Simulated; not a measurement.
The system is LaBi.

```
Bi La
1.0
     0.00000    3.28250    3.28250
     3.28250    0.00000    3.28250
     3.28250    3.28250    0.00000
Bi La
1 1
Direct
  0.50000 0.50000 0.50000
  0.00000 0.00000 0.00000
```

Base run:

* Program: an electronic-structure code
* Functional: PBE
* Potentials or basis: built-in PAW
* Cutoff: 420 eV (not typed: the program's choice for these potentials)
* k mesh: 7 × 7 × 7
* Occupations: gaussian, width 0.05 eV
* Spin: no spin polarisation

Its results: band gap on the k mesh none (metal or under the smearing width); pressure 2.3 GPa.

Problem. The run is repeated on the same cell with these changes: functional from PBE to RPBE; occupations from gaussian, width 0.05 eV to gaussian, width 0.02 eV. What comes out?

Solution. Band gap on the k mesh none (metal or under the smearing width); pressure 3.7 GPa.

Caveats: spin-orbit coupling is left out, which moves the levels of the heavy elements; the PAW data sets come from PBE, with cores solved anew for the run's functional, which leaves a small shift of forces and pressure (some runs).

Wall-clock times with 2 atoms in the input: RPBE single point, 1.2 s; PBE single point, 1.5 s. They ran on 2 threads of Arm Neoverse V1. The times give a sense of scale, and aren't a controlled comparison. The hosts were shared, and the program was a development build.
